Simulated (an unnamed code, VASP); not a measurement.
Given: the input of a run of VASP 6.6.1 on InAs.

File INCAR:

```
SYSTEM = InAs
  ALGO = Normal
  EDIFF = 1E-6
  EDIFFG = -0.005
  ENCUT = 600
  GGA = PS
  IBRION = 2
  ISIF = 3
  ISMEAR = -1
  IVDW = 13
  LASPH = .True.
  LCHARG = .False.
  LREAL = .False.
  LWAVE = .False.
  NELM = 100
  NSW = 40
  PREC = Accurate
  SIGMA = 0.05
```

Contents of KPOINTS:

```
k-points
0
Gamma
  7 7 4
  0 0 0
```

Contents of POSCAR:

```
InAs
1.0
    4.3113997005      0.0000000000      0.0000000000
   -2.1556998503      3.7337816665      0.0000000000
    0.0000000000      0.0000000000      7.0887855800
In As
2 2
Direct
    0.3333333333      0.6666666667      0.0005881400
    0.6666666667      0.3333333333      0.5005881400
    0.3333333333      0.6666666667      0.3749118600
    0.6666666667      0.3333333333      0.8749118600
```

Potentials or basis: VASP PAW PBE potentials, release 64 (In_d, As).

Launch:

```console
$ cat potpaw_PBE.64/In_d/POTCAR potpaw_PBE.64/As/POTCAR > POTCAR
$ mpirun -np 1 vasp_std > vasp.out
```

Question: Set up the same calculation for the unnamed code. Potentials there: unnamed-code PAW.

Answer: As run (the cutoff follows the program's own potentials):

Contents of input.yaml:

```yaml
crystal:
  lattice:
    - [4.3113997005, 0.0, 0.0]
    - [-2.1556998503, 3.7337816665, 0.0]
    - [0.0, 0.0, 7.08878558]
  atoms:
    - { symbol: In, position: [0.3333333333, 0.6666666667, 0.00058814] }
    - { symbol: In, position: [0.6666666667, 0.3333333333, 0.50058814] }
    - { symbol: As, position: [0.3333333333, 0.6666666667, 0.37491186] }
    - { symbol: As, position: [0.6666666667, 0.3333333333, 0.87491186] }
hamiltonian:
  xc: pbesol
  pseudopotentials: { kind: paw }
  dispersion: d4
kpoints:
  mp_grid: { grid: [7, 7, 4] }
scf:
  occupations: { method: fermi_dirac, width: 0.05 }
output:
  forces: true
  stress: true
relax:
  f_tol: 0.01
  max_steps: 40
  cell: { stress_tol: 0.05 }
```

Potentials or basis: unnamed-code PAW.

Run with:

```bash
$ dft run input.yaml --threads 2 --pin off --max-ram 5632MiB --backend cpu --events-out ev --progress --plain --runs-dir out
```

Both were run:

|  | VASP | unnamed code | unnamed code less VASP |
| --- | --- | --- | --- |
| relaxed volume (Å³/atom) | 27.73 | 27.66 | -0.069 |
| relaxed cell length with the largest relative difference (Å) | 4.272 | 4.268 | -0.0036 |
| energy change over the relaxation (meV/atom) | -4 | -5 | -0.6 |

The two sets of potentials don't hold the same shells in valence.

Caveats: the PAW data sets were made with another functional, which shifts forces and pressure a little (VASP); pairwise dispersion overbinds metals, which lowers pressure and volume (VASP); the plane-wave basis is chosen anew once the cell has moved, so the energies of steps on either side of that aren't comparable (unnamed code); the PAW data sets come from PBE, with cores solved anew for the run's functional, which leaves a small shift of forces and pressure (unnamed code).

Cost of the runs:

- unnamed code: 28 s of wall time on 2 threads of an Intel Xeon at 2.5 GHz (Skylake/Cascade Lake), started by `dft run input.yaml --threads 2 --pin off --max-ram 5632MiB --backend cpu --events-out ev --progress --plain --runs-dir out`.

Each run was timed once on a host shared with other jobs, which can slow it. The unnamed code's time covers its whole relaxation, of 5 steps. The unnamed code was a development build.
